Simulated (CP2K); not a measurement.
**PBE/SZV on AlP: a test of settings**

Which settings matter? One reference run, then one change at a time; some changes are unwise on purpose.

Computed with CP2K 2026.2 (PBE/SZV, atoms fixed, no spin polarisation, unless a step's input says otherwise).

## 1. Starting point

It takes space group P6_3mc (No. 186, hexagonal). The conventional cell has a = 3.867 Å, b = 3.867 Å, c = 6.352 Å, α = 90.00°, β = 90.00°, γ = 120.00°. Around Al (site symmetry 3m) lie 4 P at 2.37 to 2.38 Å. P (site symmetry 3m) is surrounded by 4 Al at 2.37 to 2.38 Å.

As a file:

```xyz
4
Lattice="3.8666 0.0000 0.0000 -1.9333 3.3486 0.0000 0.0000 0.0000 6.3519" Properties=species:S:1:pos:R:3 pbc="T T T"
Al    0.0000    2.2324    0.0010
Al    1.9333    1.1162    3.1769
P     0.0000    2.2324    2.3809
P     1.9333    1.1162    5.5569
```

The structure type (database structure) is imposed and need not be the compound's stable one.

## 2. The reference run

A small atomic basis brings errors of its own in gap and pressure, and the grid adds noise to the pressure.

Contents of run.inp:

```
&GLOBAL
 PROJECT run
 RUN_TYPE ENERGY_FORCE
 PRINT_LEVEL LOW
&END GLOBAL
&FORCE_EVAL
 METHOD QS
 STRESS_TENSOR ANALYTICAL
 &DFT
  BASIS_SET_FILE_NAME BASIS_MOLOPT
  POTENTIAL_FILE_NAME GTH_POTENTIALS
  &QS
   EXTRAPOLATION USE_GUESS
  &END QS
  &MGRID
   CUTOFF 350
   REL_CUTOFF 50
  &END MGRID
  &XC
   &XC_FUNCTIONAL PBE
   &END XC_FUNCTIONAL
  &END XC
  &KPOINTS
   SCHEME MONKHORST-PACK 5 5 3
   SYMMETRY F
   FULL_GRID F
  &END KPOINTS
  &SCF
   ADDED_MOS 10
   EPS_SCF 1e-6
   MAX_SCF 80
   &DIAGONALIZATION
   &END DIAGONALIZATION
   &MIXING
    METHOD BROYDEN_MIXING
    ALPHA 0.3
   &END MIXING
   &SMEAR
    METHOD FERMI_DIRAC
    ELECTRONIC_TEMPERATURE [K] 232
   &END SMEAR
   &PRINT
    &ITERATION_INFO
    &END ITERATION_INFO
   &END PRINT
  &END SCF
  &PRINT
   &BAND_STRUCTURE
    FILE_NAME bands.bs
    ADDED_MOS 6
    &KPOINT_SET
     UNITS B_VECTOR
     SPECIAL_POINT 0.00000000 0.00000000 0.00000000
     NPOINTS 0
    &END KPOINT_SET
    &KPOINT_SET
     UNITS B_VECTOR
     SPECIAL_POINT 0.50000000 0.00000000 0.00000000
     NPOINTS 0
    &END KPOINT_SET
    &KPOINT_SET
     UNITS B_VECTOR
     SPECIAL_POINT 0.33333333 0.33333333 0.00000000
     NPOINTS 0
    &END KPOINT_SET
    &KPOINT_SET
     UNITS B_VECTOR
     SPECIAL_POINT 0.00000000 0.00000000 0.50000000
     NPOINTS 0
    &END KPOINT_SET
    &KPOINT_SET
     UNITS B_VECTOR
     SPECIAL_POINT 0.50000000 0.00000000 0.50000000
     NPOINTS 0
    &END KPOINT_SET
    &KPOINT_SET
     UNITS B_VECTOR
     SPECIAL_POINT 0.33333333 0.33333333 0.50000000
     NPOINTS 0
    &END KPOINT_SET
    &KPOINT_SET
     UNITS B_VECTOR
     SPECIAL_POINT 0.00000000 0.50000000 0.00000000
     NPOINTS 0
    &END KPOINT_SET
   &END BAND_STRUCTURE
  &END PRINT
 &END DFT
 &SUBSYS
  &CELL
   A 3.86662830 0.00000000 0.00000000
   B -1.93331415 3.34859833 0.00000000
   C 0.00000000 -0.00000000 6.35185025
  &END CELL
  &COORD
   SCALED
   Al 0.33333333 0.66666667 0.00015926
   Al 0.66666667 0.33333333 0.50015926
   P 0.33333333 0.66666667 0.37484074
   P 0.66666667 0.33333333 0.87484074
  &END COORD
  &KIND Al
   BASIS_SET SZV-MOLOPT-SR-GTH
   POTENTIAL GTH-PBE
  &END KIND
  &KIND P
   BASIS_SET SZV-MOLOPT-SR-GTH
   POTENTIAL GTH-PBE
  &END KIND
 &END SUBSYS
 &PRINT
  &STRESS_TENSOR
  &END STRESS_TENSOR
  &FORCES
  &END FORCES
 &END PRINT
&END FORCE_EVAL
```

On the command line:

```
> cp2k.psmp -i run.inp
```

Output (excerpt; [...] marks lines left out):

```text
[...]
 CP2K| version string:                                       CP2K version 2026.2
[...]
                             - Atoms:                                          4
[...]
                             - Spherical basis functions:                     16
[...]
 Number of electrons:                                                         16
[...]
     1 NoMix/Diag. 0.30E+00    0.2     1.43065897       -17.2482572867 -1.72E+01
[...]
    10 Broy./Diag. 0.30E+00    0.3     0.00000046       -17.3258087560 -1.56E-06
  *** SCF run converged in    10 steps ***
[...]
  Overlap energy of the core charge distribution:               0.00000000001580
  Self energy of the core charge distribution:                -44.08551164466189
  Core Hamiltonian energy:                                      9.86324188975412
  Hartree energy:                                              21.91921542429914
  Exchange-correlation energy:                                 -5.02275442536879
  Electronic entropic energy:                                  -0.00000000000000
  Fermi energy:                                                 0.23663521792195
  Total energy:                                               -17.32580875596161
  Total energy (extrapolated to T->0):                        -17.32580875596161
[...]
 ENERGY| Total FORCE_EVAL ( QS ) energy [hartree]            -17.325808957431747
 FORCES| Atomic forces [hartree/bohr]
 FORCES|   Atom     x               y               z               |f|
 FORCES|      1  8.90450760E-09 -6.45364519E-09  1.34080071E-03   1.34080071E-03
 FORCES|      2 -8.90451391E-09  4.77452258E-09  1.34079115E-03   1.34079115E-03
 FORCES|      3  9.53059983E-09 -5.64923463E-09 -1.34371510E-03   1.34371510E-03
 FORCES|      4 -9.53062438E-09  7.32427293E-09 -1.34369940E-03   1.34369940E-03
 FORCES| Sum    -3.08666410E-14 -4.08430833E-12 -5.82263408E-06
 FORCES| Total atomic force                                       5.82263408E-06
 STRESS| Analytical stress tensor [bar]
 STRESS|                        x                   y                   z
 STRESS|      x        5.54519928240E+04   1.16625407955E-02  -4.44570706801E-08
 STRESS|      y        1.16625407955E-02   5.54518870666E+04  -1.33070005284E-02
 STRESS|      z       -4.44570706801E-08  -1.33070005284E-02   5.70788674162E+04
 STRESS| 1/3 Trace                                             5.59942491023E+04
 STRESS| Determinant                                           1.75512816500E+14
[...]
```

Run time: 3.3 s. Hardware: 2 threads of Arm Neoverse V1, shared host; peak memory 0.22 GiB.

Gap 3.57 eV; pressure 5.6 GPa.

## 3. Change: REL_CUTOFF = 30

run.inp: that of step 2 with these lines changed.

```diff
@@ -16,3 +16,3 @@
    CUTOFF 350
-   REL_CUTOFF 50
+   REL_CUTOFF 30
   &END MGRID
```

On the command line:

```
> cp2k.psmp -i run.inp
```

Output (excerpt; [...] marks lines left out):

```text
[...]
 CP2K| version string:                                       CP2K version 2026.2
[...]
                             - Atoms:                                          4
[...]
                             - Spherical basis functions:                     16
[...]
 Number of electrons:                                                         16
[...]
     1 NoMix/Diag. 0.30E+00    0.2     1.43066135       -17.2482609299 -1.72E+01
[...]
    10 Broy./Diag. 0.30E+00    0.2     0.00000047       -17.3258125346 -1.56E-06
  *** SCF run converged in    10 steps ***
[...]
  Overlap energy of the core charge distribution:               0.00000000001580
  Self energy of the core charge distribution:                -44.08551164466189
  Core Hamiltonian energy:                                      9.86324421285745
  Hartree energy:                                              21.91920982261891
  Exchange-correlation energy:                                 -5.02275492540667
  Electronic entropic energy:                                  -0.00000000000000
  Fermi energy:                                                 0.23663434198756
  Total energy:                                               -17.32581253457640
  Total energy (extrapolated to T->0):                        -17.32581253457640
[...]
 ENERGY| Total FORCE_EVAL ( QS ) energy [hartree]            -17.325812736682156
 FORCES| Atomic forces [hartree/bohr]
 FORCES|   Atom     x               y               z               |f|
 FORCES|      1 -7.72620966E-08  4.32947033E-08  1.33964570E-03   1.33964570E-03
 FORCES|      2  7.72706813E-08 -4.49789323E-08  1.34003867E-03   1.34003868E-03
 FORCES|      3 -1.17233807E-07  6.75383202E-08 -1.35224217E-03   1.35224218E-03
 FORCES|      4  1.17429417E-07 -6.59758387E-08 -1.33745905E-03   1.33745906E-03
 FORCES| Sum     2.04195247E-10 -1.21747507E-10 -1.00168518E-05
 FORCES| Total atomic force                                       1.00168518E-05
[...]
```

It took 2.7 s on 2 threads of Arm Neoverse V1, shared host; peak memory 0.22 GiB.

Against the reference run the gap moves by 0.00 eV and the energy by 0.0 meV/atom.

## 4. Change: CUTOFF = 120

run.inp: that of step 3 with these lines changed.

```diff
@@ -15,4 +15,4 @@
   &MGRID
-   CUTOFF 350
-   REL_CUTOFF 30
+   CUTOFF 120
+   REL_CUTOFF 50
   &END MGRID
```

On the command line:

```
> cp2k.psmp -i run.inp
```

Output (excerpt; [...] marks lines left out):

```text
[...]
 CP2K| version string:                                       CP2K version 2026.2
[...]
                             - Atoms:                                          4
[...]
                             - Spherical basis functions:                     16
[...]
 Number of electrons:                                                         16
[...]
     1 NoMix/Diag. 0.30E+00    0.1     1.43066079       -17.2482592075 -1.72E+01
[...]
    10 Broy./Diag. 0.30E+00    0.2     0.00000049       -17.3258082676 -1.57E-06
  *** SCF run converged in    10 steps ***
[...]
  Overlap energy of the core charge distribution:               0.00000000001580
  Self energy of the core charge distribution:                -44.08551164466189
  Core Hamiltonian energy:                                      9.86324131114390
  Hartree energy:                                              21.91921563626649
  Exchange-correlation energy:                                 -5.02275357040894
  Electronic entropic energy:                                  -0.00000000000000
  Fermi energy:                                                 0.23663537315159
  Total energy:                                               -17.32580826764464
  Total energy (extrapolated to T->0):                        -17.32580826764464
[...]
 ENERGY| Total FORCE_EVAL ( QS ) energy [hartree]            -17.325808449650921
 FORCES| Atomic forces [hartree/bohr]
 FORCES|   Atom     x               y               z               |f|
 FORCES|      1  1.78860689E-08 -1.16363361E-08  1.34061618E-03   1.34061618E-03
 FORCES|      2 -1.79110827E-08  9.97005481E-09  1.34008504E-03   1.34008504E-03
 FORCES|      3  8.72485986E-09 -5.19466879E-09 -1.32362708E-03   1.32362708E-03
 FORCES|      4 -8.95118221E-09  7.00539423E-09 -1.35707724E-03   1.35707724E-03
 FORCES| Sum    -2.51336107E-10  1.44444196E-10 -3.09273056E-09
 FORCES| Total atomic force                                       3.10628658E-09
[...]
```

It took 2.7 s on 2 threads of Arm Neoverse V1, shared host; peak memory 0.16 GiB.

Against the reference run the gap moves by 0.00 eV and the energy by 0.0 meV/atom.

## 5. Change: ELECTRONIC_TEMPERATURE = 1000

run.inp: that of step 4 with these lines changed.

```diff
@@ -15,3 +15,3 @@
   &MGRID
-   CUTOFF 120
+   CUTOFF 350
    REL_CUTOFF 50
@@ -39,3 +39,3 @@
     METHOD FERMI_DIRAC
-    ELECTRONIC_TEMPERATURE [K] 232
+    ELECTRONIC_TEMPERATURE [K] 1000
    &END SMEAR
```

On the command line:

```
> cp2k.psmp -i run.inp
```

Output (excerpt; [...] marks lines left out):

```text
[...]
 CP2K| version string:                                       CP2K version 2026.2
[...]
                             - Atoms:                                          4
[...]
                             - Spherical basis functions:                     16
[...]
 Number of electrons:                                                         16
[...]
     1 NoMix/Diag. 0.30E+00    0.2     1.43065897       -17.2482572867 -1.72E+01
[...]
    10 Broy./Diag. 0.30E+00    0.3     0.00000046       -17.3258087560 -1.56E-06
  *** SCF run converged in    10 steps ***
[...]
  Overlap energy of the core charge distribution:               0.00000000001580
  Self energy of the core charge distribution:                -44.08551164466189
  Core Hamiltonian energy:                                      9.86324188974964
  Hartree energy:                                              21.91921542429918
  Exchange-correlation energy:                                 -5.02275442536103
  Electronic entropic energy:                                  -0.00000000000739
  Fermi energy:                                                 0.24402346645328
  Total energy:                                               -17.32580875596569
  Total energy (extrapolated to T->0):                        -17.32580875596199
[...]
 ENERGY| Total FORCE_EVAL ( QS ) energy [hartree]            -17.325808957435779
 FORCES| Atomic forces [hartree/bohr]
 FORCES|   Atom     x               y               z               |f|
 FORCES|      1  8.90450780E-09 -6.45364561E-09  1.34080071E-03   1.34080071E-03
 FORCES|      2 -8.90451429E-09  4.77452265E-09  1.34079115E-03   1.34079115E-03
 FORCES|      3  9.53060038E-09 -5.64923566E-09 -1.34371510E-03   1.34371510E-03
 FORCES|      4 -9.53062544E-09  7.32427332E-09 -1.34369940E-03   1.34369940E-03
 FORCES| Sum    -3.15451052E-14 -4.08529626E-12 -5.82263408E-06
 FORCES| Total atomic force                                       5.82263408E-06
[...]
```

Run time: 3.3 s. Hardware: 2 threads of Arm Neoverse V1, shared host; peak memory 0.22 GiB.

Against the reference run the gap moves by 0.00 eV and the energy by 0.0 meV/atom.

## 6. Change: EPS_SCF = 1e-9

run.inp: that of step 5 with these lines changed.

```diff
@@ -29,3 +29,3 @@
    ADDED_MOS 10
-   EPS_SCF 1e-6
+   EPS_SCF 1e-9
    MAX_SCF 80
@@ -39,3 +39,3 @@
     METHOD FERMI_DIRAC
-    ELECTRONIC_TEMPERATURE [K] 1000
+    ELECTRONIC_TEMPERATURE [K] 232
    &END SMEAR
```

On the command line:

```
> cp2k.psmp -i run.inp
```

Output (excerpt; [...] marks lines left out):

```text
[...]
 CP2K| version string:                                       CP2K version 2026.2
[...]
                             - Atoms:                                          4
[...]
                             - Spherical basis functions:                     16
[...]
 Number of electrons:                                                         16
[...]
     1 NoMix/Diag. 0.30E+00    0.2     1.43065897       -17.2482572867 -1.72E+01
[...]
    16 Broy./Diag. 0.30E+00    0.3     5.3393E-10       -17.3258089569  3.91E-09
  *** SCF run converged in    16 steps ***
[...]
  Overlap energy of the core charge distribution:               0.00000000001580
  Self energy of the core charge distribution:                -44.08551164466189
  Core Hamiltonian energy:                                      9.86324094019116
  Hartree energy:                                              21.91921640631707
  Exchange-correlation energy:                                 -5.02275465872224
  Electronic entropic energy:                                  -0.00000000000000
  Fermi energy:                                                 0.23663519842814
  Total energy:                                               -17.32580895686010
  Total energy (extrapolated to T->0):                        -17.32580895686010
[...]
 ENERGY| Total FORCE_EVAL ( QS ) energy [hartree]            -17.325808957431786
 FORCES| Atomic forces [hartree/bohr]
 FORCES|   Atom     x               y               z               |f|
 FORCES|      1  8.90440847E-09 -6.45367860E-09  1.34077646E-03   1.34077646E-03
 FORCES|      2 -8.90441461E-09  4.77450738E-09  1.34076690E-03   1.34076690E-03
 FORCES|      3  9.53054425E-09 -5.64921103E-09 -1.34369086E-03   1.34369086E-03
 FORCES|      4 -9.53057162E-09  7.32429758E-09 -1.34367517E-03   1.34367517E-03
 FORCES| Sum    -3.35011627E-14 -4.08466684E-12 -5.82266221E-06
 FORCES| Total atomic force                                       5.82266221E-06
[...]
```

It took 4.8 s on 2 threads of Arm Neoverse V1, shared host; peak memory 0.22 GiB.

Against the reference run the gap moves by 0.00 eV and the energy by 0.0 meV/atom.

## 7. Change: CUTOFF = 200

run.inp: that of step 6 with these lines changed.

```diff
@@ -15,3 +15,3 @@
   &MGRID
-   CUTOFF 350
+   CUTOFF 200
    REL_CUTOFF 50
@@ -29,3 +29,3 @@
    ADDED_MOS 10
-   EPS_SCF 1e-9
+   EPS_SCF 1e-6
    MAX_SCF 80
```

On the command line:

```
> cp2k.psmp -i run.inp
```

Output (excerpt; [...] marks lines left out):

```text
[...]
 CP2K| version string:                                       CP2K version 2026.2
[...]
                             - Atoms:                                          4
[...]
                             - Spherical basis functions:                     16
[...]
 Number of electrons:                                                         16
[...]
     1 NoMix/Diag. 0.30E+00    0.2     1.43065433       -17.2482597816 -1.72E+01
[...]
    10 Broy./Diag. 0.30E+00    0.2     0.00000046       -17.3258087253 -1.56E-06
  *** SCF run converged in    10 steps ***
[...]
  Overlap energy of the core charge distribution:               0.00000000001580
  Self energy of the core charge distribution:                -44.08551164466189
  Core Hamiltonian energy:                                      9.86324198602725
  Hartree energy:                                              21.91921529470935
  Exchange-correlation energy:                                 -5.02275436140782
  Electronic entropic energy:                                  -0.00000000000000
  Fermi energy:                                                 0.23663563715340
  Total energy:                                               -17.32580872531730
  Total energy (extrapolated to T->0):                        -17.32580872531730
[...]
 ENERGY| Total FORCE_EVAL ( QS ) energy [hartree]            -17.325808912287769
 FORCES| Atomic forces [hartree/bohr]
 FORCES|   Atom     x               y               z               |f|
 FORCES|      1  8.95627560E-09 -6.48238835E-09  1.34170160E-03   1.34170160E-03
 FORCES|      2 -8.95627709E-09  4.80535326E-09  1.34169197E-03   1.34169197E-03
 FORCES|      3  9.56478357E-09 -5.67896367E-09 -1.34028893E-03   1.34028893E-03
 FORCES|      4 -9.56477898E-09  7.35996344E-09 -1.34027386E-03   1.34027386E-03
 FORCES| Sum     3.10056416E-15  3.96467662E-12  2.83077084E-06
 FORCES| Total atomic force                                       2.83077084E-06
[...]
```

Run time: 3.2 s. Hardware: 2 threads of Arm Neoverse V1, shared host; peak memory 0.19 GiB.

Against the reference run the gap moves by 0.00 eV and the energy by 0.0 meV/atom.

## 8. Change: MAX_SCF = 2

run.inp: that of step 7 with these lines changed.

```diff
@@ -15,3 +15,3 @@
   &MGRID
-   CUTOFF 200
+   CUTOFF 350
    REL_CUTOFF 50
@@ -30,3 +30,3 @@
    EPS_SCF 1e-6
-   MAX_SCF 80
+   MAX_SCF 2
    &DIAGONALIZATION
```

On the command line:

```
> cp2k.psmp -i run.inp
```

Output:

```text
[... start of the log left out ...]
 * /| |                                                                        *
 *******************************************************************************

 ===== Routine Calling Stack =====

            4 scf_env_do_scf
            3 qs_energies
            2 qs_forces
            1 CP2K

Program received signal SIGABRT: Process abort signal.

Backtrace for this error:
#0  0x4d3a5802f957 in ???
#1  0x4d3a788e4cac in __pthread_kill_implementation
#2  0x4d3a7888bfb7 in raise
#3  0x4d3a78875d37 in abort
#4  0x4d3a58702d83 in ???
#5  0x4d3a58704297 in ???
#6  0x4d3a595d99ab in ???
#7  0x4d3a595e3c7b in ???
#8  0x4d3a5945555b in ???
#9  0x4d3a582e4d13 in ???
#10  0x4d3a580da0cf in ???
#11  0x4d3a589b745f in ???
#12  0x4d3a589b9d0b in ???
#13  0x4d3a580d0db3 in ???
#14  0x4d3a580cef13 in ???
#15  0x4d3a78876573 in __libc_start_call_main
#16  0x4d3a78876657 in __libc_start_main_impl
#17  0x4d3a580cf06f in ???
#18  0xffffffffffffffff in ???
```

It took 0.99 s on 2 threads of Arm Neoverse V1, shared host; peak memory 0.21 GiB.

The run did not converge: «SCF run NOT converged».

## 9. Results

| change | ends | gap (eV) | energy (meV/atom) | pressure (GPa) | time |
| --- | --- | --- | --- | --- | --- |
| none | converged | 3.57 | 0 | 5.6 | 3.3 s |
| REL_CUTOFF = 30 | converged | 0.00 | 0.0 | 0.0 | 2.7 s |
| CUTOFF = 120 | converged | 0.00 | 0.0 | 0.0 | 2.7 s |
| ELECTRONIC_TEMPERATURE = 1000 | converged | 0.00 | 0.0 | 0.0 | 3.3 s |
| EPS_SCF = 1e-9 | converged | 0.00 | 0.0 | 0.0 | 4.8 s |
| CUTOFF = 200 | converged | 0.00 | 0.0 | 0.0 | 3.2 s |
| MAX_SCF = 2 | not converged | – | – | – | 0.99 s |

The first row holds values, the others changes from it. Keys are the program's: temperature in eV (tblite) or K (CP2K), cutoffs in Ry, CUTOFP in Å. The numerical settings tried leave the energy within 0.5 meV/atom. 1 of the 6 changes gave no result. The changed runs test settings; they are no properties of the crystal.
